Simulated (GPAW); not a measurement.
# InTe (Fm-3m) in GPAW: a series of runs, part 2 of 2

GPAW 26.7.0.

## (4) Single point, PBE

File run.py:

```python
from ase.dft.bandgap import bandgap
from ase.io import read, write
from ase.units import Bohr, GPa
from gpaw import GPAW, PW
from gpaw.elf import elf_from_dft_calculation

atoms = read('POSCAR')

calc = GPAW(mode=PW(600),
            xc='PBE',
            kpts={'size': (8, 8, 8), 'gamma': True},
            occupations={'name': 'methfessel-paxton', 'order': 0, 'width': 0.013000000000000001},
            nbands=18,
            convergence={'density': 1e-05, 'energy': 1e-05},
            maxiter=150,
            txt='gpaw.txt')
atoms.calc = calc
energy = atoms.get_potential_energy()
forces = atoms.get_forces()
stress = atoms.get_stress()
calc.write('gs.gpw')
write('result.traj', atoms)
print(f'Energy: {energy:.6f} eV')
print('Forces (eV/A):')
print(forces.round(4))
print('Stress (GPa):', (stress / GPa).round(3))
print('Fermi level:', round(calc.get_fermi_level(), 4), 'eV')
print(f'Gap: {bandgap(calc)[0]:.4f} eV, direct: {bandgap(calc, direct=True)[0]:.4f} eV')

# fields on the real-space grid
write('density.cube', atoms, data=calc.get_pseudo_density() * Bohr**3)
write('potential.cube', atoms, data=calc.get_electrostatic_potential())
write('elf.cube', atoms, data=elf_from_dft_calculation(calc).data)
```

File POSCAR:

```
InTe
1.0
    0.0000000000      3.0800000000      3.0800000000
    3.0800000000      0.0000000000      3.0800000000
    3.0800000000      3.0800000000      0.0000000000
Te In
1 1
Direct
    0.5000000000      0.5000000000      0.5000000000
    0.0000000000      0.0000000000      0.0000000000
```

Potentials or basis: GPAW PAW data sets (gpaw-data 1.2.1), pw.

Started as:

```bash
OMP_NUM_THREADS=1 python run.py
```

gpaw.txt:

```text
__  _  _
 | _ |_)|_||  |
 |__||  | ||/\| - 26.7.0

Input parameters:
  mode=PW(ecut=600.0),
  convergence={'density': 1e-05, 'energy': 1e-05},
  kpts=MonkhorstPack(size=(8, 8, 8), gamma=True),
  maxiter=150,
  nbands=18,
  occupations=Occupations(name='methfessel-paxton', order=0, width=0.013000000000000001),
  xc=XC(name='PBE')

Diagonalizing LCAO Hamiltonian
Converting LCAO to pw mode

                Te

       In

Atoms  # Å, Bohr magnetons
|   | symbol |        x |        y |        z |    initial magnetic moments |
|---|--------|----------|----------|----------|-----------------------------|
| 0 |     Te | 3.080000 | 3.080000 | 3.080000 | ( 0.0000,  0.0000,  0.0000) |
| 1 |     In | 0.000000 | 0.000000 | 0.000000 | ( 0.0000,  0.0000,  0.0000) |

Unit cell  # Å
| periodic |        x |        y |        z |  lengths |    angles |
|----------|----------|----------|----------|----------|-----------|
|      yes | 0.000000 | 3.080000 | 3.080000 | 4.355778 | 60.000000 |
|      yes | 3.080000 | 0.000000 | 3.080000 | 4.355778 | 60.000000 |
|      yes | 3.080000 | 3.080000 | 0.000000 | 4.355778 | 60.000000 |

Number of symmetries: 48
Symmetry operations  # r_c * U_cc + t_c -> r_c
|    | kind |            matrix            |
|----|------|------------------------------|
|  0 |  σ   |  1, 0, 0,  1, 0,-1,  1,-1, 0 |
|  1 |  C2  |  1, 0, 0,  1,-1, 0,  1, 0,-1 |
|  2 |  E   |  1, 0, 0,  0, 1, 0,  0, 0, 1 |
|  3 |  σ   |  1, 0, 0,  0, 0, 1,  0, 1, 0 |
|  4 |  C4  |  1, 0,-1,  1, 0, 0,  1,-1, 0 |
|  5 |  S6  |  1, 0,-1,  1,-1, 0,  1, 0, 0 |
|  6 |  σ   |  1, 0,-1,  0, 1,-1,  0, 0,-1 |
|  7 |  C3  |  1, 0,-1,  0, 0,-1,  0, 1,-1 |
|  8 |  S6  |  1,-1, 0,  1, 0, 0,  1, 0,-1 |
|  9 |  C4  |  1,-1, 0,  1, 0,-1,  1, 0, 0 |
| 10 |  C3  |  1,-1, 0,  0,-1, 1,  0,-1, 0 |
| 11 |  σ   |  1,-1, 0,  0,-1, 0,  0,-1, 1 |
| 12 |  σ   |  0, 1, 0,  1, 0, 0,  0, 0, 1 |
| 13 |  C4  |  0, 1, 0,  0, 1,-1, -1, 1, 0 |
| 14 |  C3  |  0, 1, 0,  0, 0, 1,  1, 0, 0 |
| 15 |  S6  |  0, 1, 0, -1, 1, 0,  0, 1,-1 |
| 16 |  C2  |  0, 1,-1,  1, 0,-1,  0, 0,-1 |
| 17 |  σ   |  0, 1,-1,  0, 1, 0, -1, 1, 0 |
| 18 |  S4  |  0, 1,-1,  0, 0,-1,  1, 0,-1 |
| 19 |  C4  |  0, 1,-1, -1, 1, 0,  0, 1, 0 |
| 20 |  C3  |  0, 0, 1,  1, 0, 0,  0, 1, 0 |
| 21 |  σ   |  0, 0, 1,  0, 1, 0,  1, 0, 0 |
| 22 |  S6  |  0, 0, 1,  0,-1, 1, -1, 0, 1 |
| 23 |  C4  |  0, 0, 1, -1, 0, 1,  0,-1, 1 |
| 24 |  S4  |  0, 0,-1,  1, 0,-1,  0, 1,-1 |
| 25 |  C3  |  0, 0,-1,  0, 1,-1,  1, 0,-1 |
| 26 |  C2  |  0, 0,-1,  0,-1, 0, -1, 0, 0 |
| 27 |  S6  |  0, 0,-1, -1, 0, 0,  0,-1, 0 |
| 28 |  S4  |  0,-1, 1,  1,-1, 0,  0,-1, 0 |
| 29 |  C4  |  0,-1, 1,  0, 0, 1, -1, 0, 1 |
| 30 |  C2  |  0,-1, 1,  0,-1, 0,  1,-1, 0 |
| 31 |  σ   |  0,-1, 1, -1, 0, 1,  0, 0, 1 |
| 32 |  C3  |  0,-1, 0,  1,-1, 0,  0,-1, 1 |
| 33 |  S6  |  0,-1, 0,  0, 0,-1, -1, 0, 0 |
| 34 |  S4  |  0,-1, 0,  0,-1, 1,  1,-1, 0 |
| 35 |  C2  |  0,-1, 0, -1, 0, 0,  0, 0,-1 |
| 36 |  C2  | -1, 1, 0,  0, 1, 0,  0, 1,-1 |
| 37 |  S6  | -1, 1, 0,  0, 1,-1,  0, 1, 0 |
| 38 |  S4  | -1, 1, 0, -1, 0, 1, -1, 0, 0 |
| 39 |  C3  | -1, 1, 0, -1, 0, 0, -1, 0, 1 |
| 40 |  S6  | -1, 0, 1,  0, 0, 1,  0,-1, 1 |
| 41 |  C2  | -1, 0, 1,  0,-1, 1,  0, 0, 1 |
| 42 |  C3  | -1, 0, 1, -1, 1, 0, -1, 0, 0 |
| 43 |  S4  | -1, 0, 1, -1, 0, 0, -1, 1, 0 |
| 44 |  C2  | -1, 0, 0,  0, 0,-1,  0,-1, 0 |
| 45 |  i   | -1, 0, 0,  0,-1, 0,  0, 0,-1 |
| 46 |  σ   | -1, 0, 0, -1, 1, 0, -1, 0, 1 |
| 47 |  C2  | -1, 0, 0, -1, 0, 1, -1, 1, 0 |

BZ-sampling:
  Number of BZ points: 512
  Number of IBZ points: 29

  Monkhorst-Pack size: [8, 8, 8]
  Monkhorst-Pack shift: [0.0625, 0.0625, 0.0625]

K-points  # in reciprocal-cell coordinates
|     |                                coordinates |     weight |
|-----|--------------------------------------------|------------|
|   0 | (  0.00000000,   0.00000000,   0.00000000) | 0.00195312 |
|   1 | (  0.12500000,   0.12500000,   0.00000000) | 0.01171875 |
|   2 | (  0.12500000,   0.12500000,   0.12500000) | 0.01562500 |
|   3 | (  0.25000000,   0.12500000,   0.12500000) | 0.02343750 |
|   4 | (  0.25000000,   0.25000000,   0.00000000) | 0.01171875 |
|   5 | (  0.25000000,   0.25000000,   0.12500000) | 0.04687500 |
|   6 | (  0.25000000,   0.25000000,   0.25000000) | 0.01562500 |
|   7 | (  0.37500000,   0.25000000,  -0.37500000) | 0.04687500 |
|   8 | (  0.37500000,   0.25000000,   0.12500000) | 0.04687500 |
|   9 | (  0.37500000,   0.25000000,   0.25000000) | 0.04687500 |
| ... |                                            |            |
|  28 | (  0.50000000,   0.50000000,   0.50000000) | 0.00781250 |

Plane wave coefficients: 1964
Cutoff: 600.0 eV

Spin-components: 1 (collinear spins)
Bands:           18
Projectors:      11
Spin-degeneracy: 2
Datatype:        complex128

Parallelization:
  kpt:    1
  domain: 1
  band:   1

Density:
  Valence electrons: 19.0
  Components: 1
  Grid points: [25 25 25]
  Charge: 0.0  # |e|

Potential:
  Grid points: [25 25 25]

species:
  Te:
    name:    Tellurium
    Z:       52.0
    valence: 6
    core:    46
    charge:  0.0  # [|e|]
    compensation charges:
      type: gauss
      rc: 0.36  # [Å]
      lmax: 2
    cutoffs:
      filter: 2.09  # [Å]
      core: 3.17  # [Å]
    projectors
    | kind |    occ | energy [eV] | rcut [Å] |
    |------|--------|-------------|----------|
    |   5s |  2.000 |     -15.089 |    1.180 |
    |   5p |  4.000 |      -5.955 |    1.196 |
    |    s |        |      12.123 |    1.180 |
    |    p |        |      21.256 |    1.196 |
    |    d |        |       0.000 |    1.238 |

    Using partial waves for Te as LCAO basis

  In:
    name:    Indium
    Z:       49.0
    valence: 13
    core:    36
    charge:  0.0  # [|e|]
    compensation charges:
      type: gauss
      rc: 0.36  # [Å]
      lmax: 2
    cutoffs:
      filter: 2.09  # [Å]
      core: 2.48  # [Å]
    projectors
    | kind |    occ | energy [eV] | rcut [Å] |
    |------|--------|-------------|----------|
    |   5s |  2.000 |      -8.203 |    1.185 |
    |   5p |  1.000 |      -2.521 |    1.244 |
    |   4d | 10.000 |     -18.629 |    1.148 |
    |    s |        |      19.008 |    1.185 |
    |    p |        |      24.691 |    1.244 |
    |    d |        |       8.583 |    1.148 |

    Using partial waves for In as LCAO basis

Reference energy: -344766.103094  # eV

eigensolver:
  PPCG
  Converge bands: occupied
  niter=2

density mixing:
  MSR1-Mixer
  Pratt-step length: 0.05
  Maximum mixing coefficient: 0.75
  Old densities: 10
  SVD Regularization: 0.005
  Good broyden scale: 1.0
  Trust region scale: 1.0
  Backstep threshold: 4.0
  History deletion threshold: 6.0
  Fourier metric: weight=20.0, sigma=0.015

occupation numbers:
  Methfessel-Paxton:
    width: 0.0130  # eV
    order: 0

poisson solver:
  ecut: 4800.0  # eV

xc functional:
  name: PBE with 2 nearest neighbor stencil

convergence criteria:
- Maximum integral of absolute [dens]ity change: 1e-05 electrons / valence electron
- Maximum [total energy] change in last 3 cyles: 1e-05 eV / valence electron
- Maximum integral of absolute [eigenst]ate change: 4e-08 eV^2 / valence electron
maximum number of iterations: 150

SCF iterations
|iter     | |      energy | eigst |  dens |
|---------|-|-------------|-------|-------|
|iter:   1| |   -6.575229 | -0.29 |       |
|iter:   2| |   -6.567961 | -2.33 | -1.45 |
|iter:   3| |   -6.531019 | -2.39 | -1.48 |
|iter:   4| |   -6.532261 | -3.58 | -2.06 |
|iter:   5| |   -6.532526 | -4.65 | -2.60 |
|iter:   6| |   -6.532546 | -6.00 | -3.21 |
|iter:   7| |   -6.532546c| -7.58c| -4.07 |
|iter:   8| |   -6.532546c| -7.50c| -4.67 |
|iter:   9| |   -6.532546c| -8.50c| -5.84c|

Converged in 9 steps
Energy contributions relative to reference atoms: (reference = -344766.103094)

Energy contributions:
  Kinetic:          22.487230
  Coulomb:         -20.951391
  Zero:              0.301148
  External:          0.000000
  Xc:               -8.369210
  Entropy:          -0.000647
  Spinorbit:         0.000000
  ----------------------------
  Free energy:      -6.532870
  Extrapolated:     -6.532546

dipole moment: (-20.745964, -20.745964, -20.745964)  # |e|*Ang

Fermi level: 6.809
Eigenvalues  # (at kpt = [0.000, 0.000, 0.000])
| band index |      eig [eV] | occ [0-2] |
|------------|---------------|-----------|
|          0 |        -7.942 |     2.000 |
|        ... |               |           |
|          2 |        -7.917 |     2.000 |
|          3 |        -7.917 |     2.000 |
|          4 |        -7.917 |     2.000 |
|          5 |        -5.933 |     2.000 |
|          6 |         4.478 |     2.000 |
|          7 |         5.030 |     2.000 |
[... 8 lines left out ...]
|         16 |        13.910 |     0.000 |
|         17 |        14.791 |     0.000 |

No gap
No difference between direct/indirect transitions

Forces  # eV/Ang
|       x |        y |        z |
|---------|----------|----------|
| 0.00000 | -0.00000 | -0.00000 |  # Te   0
| 0.00000 |  0.00000 |  0.00000 |  # In   1

Stress tensor  # eV/Ang^3
|         x |         y |         z |
|-----------|-----------|-----------|
| -0.016549 |  0.000000 |  0.000000 |
|  0.000000 | -0.016549 | -0.000000 |
|  0.000000 | -0.000000 | -0.016549 |

# Writing to gs.gpw (mode='')
```

Results:

| Property | Result |
| --- | --- |
| Free energy | -6.5329 eV |
| Pressure | 2.7 GPa |
| Band gap on the k mesh | none (metal or under the smearing width) |

Levels at points of the mesh, in eV from the Fermi level:
```
           k point  band 6  band 7  band 8  band 9  band 10  band 11  band 12  band 13  band 14
(0.00, 0.00, 0.00)  -12.74   -2.33   -1.78   -1.78    -1.78     5.17     5.17     5.17     5.45
(0.50, 0.50, 0.00)  -10.94   -5.40   -4.14   -3.42    -3.42     2.65     6.77     6.77     7.96
(0.50, 0.50, 0.50)  -11.57   -7.12   -1.51   -1.51     1.00     1.81     1.81     2.01     8.59
```

Spin-orbit coupling is left out, which matters for the levels of Te.

## (5) Single point, PBE

File run.py:

```python
from ase import Atoms
from ase.dft.bandgap import bandgap
from ase.io import write
from ase.units import GPa
from gpaw import GPAW, PW

atoms = Atoms(['Te', 'In'],
              cell=[[0.0, 3.08, 3.08],
                    [3.08, 0.0, 3.08],
                    [3.08, 3.08, 0.0]],
              scaled_positions=[[0.5, 0.5, 0.5],
                                [0.0, 0.0, 0.0]],
              pbc=True)

calc = GPAW(mode=PW(600),
            xc='PBE',
            kpts={'size': (8, 8, 8), 'gamma': True},
            occupations={'name': 'methfessel-paxton', 'order': 0, 'width': 0.014},
            nbands=18,
            convergence={'density': 1e-05, 'energy': 1e-05},
            maxiter=150,
            txt='gpaw.txt')
atoms.calc = calc
energy = atoms.get_potential_energy()
forces = atoms.get_forces()
stress = atoms.get_stress()
calc.write('gs.gpw')
write('result.traj', atoms)
print(f'Energy: {energy:.6f} eV')
print('Forces (eV/A):')
print(forces.round(4))
print('Stress (GPa):', (stress / GPa).round(3))
print('Fermi level:', round(calc.get_fermi_level(), 4), 'eV')
print(f'Gap: {bandgap(calc)[0]:.4f} eV, direct: {bandgap(calc, direct=True)[0]:.4f} eV')
```

Started as:

```bash
OMP_NUM_THREADS=1 python run.py
```

The run converged. Its results:

| Quantity | Value |
| --- | --- |
| Free energy | -6.5329 eV |
| Pressure | 2.6 GPa |
| Band gap on the k mesh | none (metal or under the smearing width) |

Levels at points of the mesh, in eV from the Fermi level:
| k point | band 8 | band 9 | band 10 | band 11 | band 12 | band 13 |
| --- | --- | --- | --- | --- | --- | --- |
| (0.00, 0.00, 0.00) | -1.78 | -1.78 | -1.78 | 5.17 | 5.17 | 5.17 |
| (0.50, 0.50, 0.00) | -4.14 | -3.42 | -3.42 | 2.65 | 6.77 | 6.77 |
| (0.50, 0.50, 0.50) | -1.51 | -1.51 | 1.00 | 1.81 | 1.81 | 2.01 |

## (6) Single point, PBE

File run.py:

```python
from ase.dft.bandgap import bandgap
from ase.io import read, write
from ase.units import GPa
from gpaw import GPAW, PW

atoms = read('POSCAR')

calc = GPAW(mode=PW(600),
            xc='PBE',
            kpts={'size': (8, 8, 8), 'gamma': True},
            occupations={'name': 'methfessel-paxton', 'order': 0, 'width': 0.015},
            nbands=18,
            convergence={'density': 1e-05, 'energy': 1e-05},
            maxiter=150,
            txt='gpaw.txt')
atoms.calc = calc
energy = atoms.get_potential_energy()
forces = atoms.get_forces()
stress = atoms.get_stress()
calc.write('gs.gpw')
write('result.traj', atoms)
print(f'Energy: {energy:.6f} eV')
print('Forces (eV/A):')
print(forces.round(4))
print('Stress (GPa):', (stress / GPa).round(3))
print('Fermi level:', round(calc.get_fermi_level(), 4), 'eV')
print(f'Gap: {bandgap(calc)[0]:.4f} eV, direct: {bandgap(calc, direct=True)[0]:.4f} eV')
```

POSCAR is that of step 4.

Potentials or basis: GPAW PAW data sets (gpaw-data 1.2.1), pw.

Started as:

```bash
OMP_NUM_THREADS=1 python run.py
```

It converged, with:

| Property | Result |
| --- | --- |
| Free energy | -6.5330 eV |
| Pressure | 2.6 GPa |
| Band gap on the k mesh | none (metal or under the smearing width) |

Levels at points of the mesh, in eV from the Fermi level:
| k point | band 8 | band 9 | band 10 | band 11 | band 12 | band 13 |
| --- | --- | --- | --- | --- | --- | --- |
| (0.00, 0.00, 0.00) | -1.78 | -1.78 | -1.78 | 5.17 | 5.17 | 5.17 |
| (0.50, 0.50, 0.00) | -4.14 | -3.42 | -3.42 | 2.65 | 6.77 | 6.77 |
| (0.50, 0.50, 0.50) | -1.51 | -1.51 | 1.00 | 1.81 | 1.81 | 2.01 |

## (7) Overview

```tsv
task	level	potentials or basis	cell	smearing	eigensolver	optimizer	fmax	max steps	convergence	gap on the mesh (eV)	pressure (GPa)
relaxation of cell and atoms	BLYP	PAW data sets generated in the run's folder for this functional, pw	relaxed	fermi-dirac 0.05 eV	davidson	BFGS	0.02 eV/Å	100	density=1e-05 forces=0.0001	none	0.0
single point	PBE	GPAW PAW data sets (gpaw-data 1.2.1), pw	as given	gaussian 0.012 eV	-	-	-	-	-	none	2.7
single point	PBE	GPAW PAW data sets (gpaw-data 1.2.1), pw	as given	gaussian 0.013 eV	-	-	-	-	-	none	2.7
single point	PBE	GPAW PAW data sets (gpaw-data 1.2.1), pw	as given	gaussian 0.014 eV	-	-	-	-	-	none	2.6
single point	PBE	GPAW PAW data sets (gpaw-data 1.2.1), pw	as given	gaussian 0.015 eV	-	-	-	-	-	none	2.6
```

Alike in all rows: no spin polarisation; k mesh 8 × 8 × 8; cutoff (eV) 600.

Caveats: the real-space grid changes only in steps as the cell moves (some runs).

Total energies depend on the potentials used, so only differences within one code and one set of settings carry meaning.
